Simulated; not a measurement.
Starting structure of a cell relaxation (symmetry kept):

```cif
data_structure
_symmetry_space_group_name_H-M 'P 1'
_symmetry_Int_Tables_number 1
_cell_length_a 4.7180
_cell_length_b 4.7180
_cell_length_c 4.7180
_cell_angle_alpha 90.000
_cell_angle_beta 90.000
_cell_angle_gamma 90.000
_cell_volume 105.02
loop_
_atom_site_label
_atom_site_type_symbol
_atom_site_fract_x
_atom_site_fract_y
_atom_site_fract_z
_atom_site_occupancy
Si1 Si 0.15811 0.34189 0.65811 1
Si2 Si 0.34189 0.65811 0.15811 1
Si3 Si 0.65811 0.15811 0.34189 1
Si4 Si 0.84189 0.84189 0.84189 1
Rh1 Rh 0.84773 0.65227 0.34773 1
Rh2 Rh 0.65227 0.34773 0.84773 1
Rh3 Rh 0.34773 0.84773 0.65227 1
Rh4 Rh 0.15227 0.15227 0.15227 1
```

The calculation used DFT PBE+D3(BJ), scalar-relativistic, plane waves, PAW.

Plane waves to 420 eV, a k mesh through Γ of 8×8×8 on the computed 8-atom cell and Gaussian smearing (0.10 eV); no spin polarisation.

Task: What does it relax to?

Result: The volume decreases by 0.41 Å³/atom to 12.72 Å³/atom, and the energy falls by 9.5 meV/atom. Final structure:
```cif
data_structure
_symmetry_space_group_name_H-M 'P2_13'
_symmetry_Int_Tables_number 198
_cell_length_a 4.6682
_cell_length_b 4.6682
_cell_length_c 4.6682
_cell_angle_alpha 90.000
_cell_angle_beta 90.000
_cell_angle_gamma 90.000
_cell_volume 101.73
loop_
_atom_site_label
_atom_site_type_symbol
_atom_site_symmetry_multiplicity
_atom_site_Wyckoff_symbol
_atom_site_fract_x
_atom_site_fract_y
_atom_site_fract_z
_atom_site_occupancy
Si1 Si 4 a 0.15754 0.34246 0.65754 1
Rh1 Rh 4 a 0.84690 0.65310 0.34690 1
```

Cost: 1 run of about 1.7 core-minutes, on Arm Neoverse V2 (shared hosts).